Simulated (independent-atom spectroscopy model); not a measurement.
# Photoelectron survey of Cs₂IrF₆

Material: Cs₂IrF₆, density 5.62 g/cm³ (from a cell in the Crystallography Open Database). Simulated without chemical shifts from Dirac-Slater cross sections, dipole angular factors and TPP-2M paths; analyser transmission is flat. The TPP-2M gap parameter is set to 0, which shortens the paths if the solid is an insulator. At this photon energy non-dipole terms are ignored and TPP-2M is extrapolated. Listed are full shells bound by more than 14 eV, with kinetic energy above 150 eV and area above 1 % of the strongest (a doublet is listed only if both partners pass the cuts on binding and kinetic energy, and then whole if its stronger partner passes 1 %); Auger lines and the 2s levels of N, O and F are left out, and shallow levels are bands in real solids.

Conditions: photon energy 5414.7 eV, 90° between source and analyser.

Peaks as binding energy (eV) (assignment, relative intensity): 22.7 (Cs 5s, 2.0), 48.0 (Ir 5p3/2, 5.1), 60.8 (Ir 4f7/2, 3.6), 63.0 (Ir 5p1/2, 2.9), 63.8 (Ir 4f5/2, 2.9), 77.5 (Cs 4d5/2, 6.9), 79.8 (Cs 4d3/2, 5.0), 95.2 (Ir 5s, 2.9), 161.3 (Cs 4p3/2, 18.0), 172.4 (Cs 4p1/2, 10.0), 232.3 (Cs 4s, 11.6), 296.3 (Ir 4d5/2, 25.3), 311.9 (Ir 4d3/2, 19.1), 495.8 (Ir 4p3/2, 29.3), 577.8 (Ir 4p1/2, 15.4), 685.4 (F 1s, 35.7), 691.1 (Ir 4s, 12.9), 726.6 (Cs 3d5/2, 37.2), 740.5 (Cs 3d3/2, 27.0), 1003.0 (Cs 3p3/2, 78.8), 1071.0 (Cs 3p1/2, 42.7), 1211.0 (Cs 3s, 42.3), 2040.0 (Ir 3d5/2, 100.0), 2116.0 (Ir 3d3/2, 73.2), 2551.0 (Ir 3p3/2, 79.4), 2909.0 (Ir 3p1/2, 35.5), 3174.0 (Ir 3s, 24.2).
